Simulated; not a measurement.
SiRu: the effect of functional

SiRu:

```
Ru Si
1.0
     2.97332    0.00000    0.00000
     0.00000    2.97332    0.00000
     0.00000    0.00000    2.97332
Ru Si
1 1
Direct
  0.00000 0.00000 0.00000
  0.50000 0.50000 0.50000
```

The cell comes from a database or a generator and needn't be the stable form of this composition.

The cell isn't the ideal one: volume scaled by 1.06.

Alike in all runs:

```yaml
Program: an electronic-structure code
Task: single point
Potentials_or_basis: all-electron LAPW, scalar-relativistic
Cutoff: 238 eV (chosen from the basis error)
Basis_error_allowed: 0.001 eV/atom
k_mesh: 9 × 9 × 9
Occupations: fermi-dirac, width 0.05 eV
Spin: no spin polarisation
```

```csv
functional,pressure (GPa)
LDA,-19.5
PBEsol,-15.4
r2SCAN,?
```

Problem. What does the run with functional r2SCAN give?

Solution. Pressure -14.5 GPa.

Runs at the PBE level aren't shown here.

Wall times with 2 atoms in the input: PBEsol single point, 17 s; LDA single point, 19 s; r2SCAN single point, 21 s. They ran on one thread of Intel Xeon at 2.5 GHz (Skylake/Cascade Lake). This isn't a like-for-like benchmark. The hosts were shared, and the program was a development build.
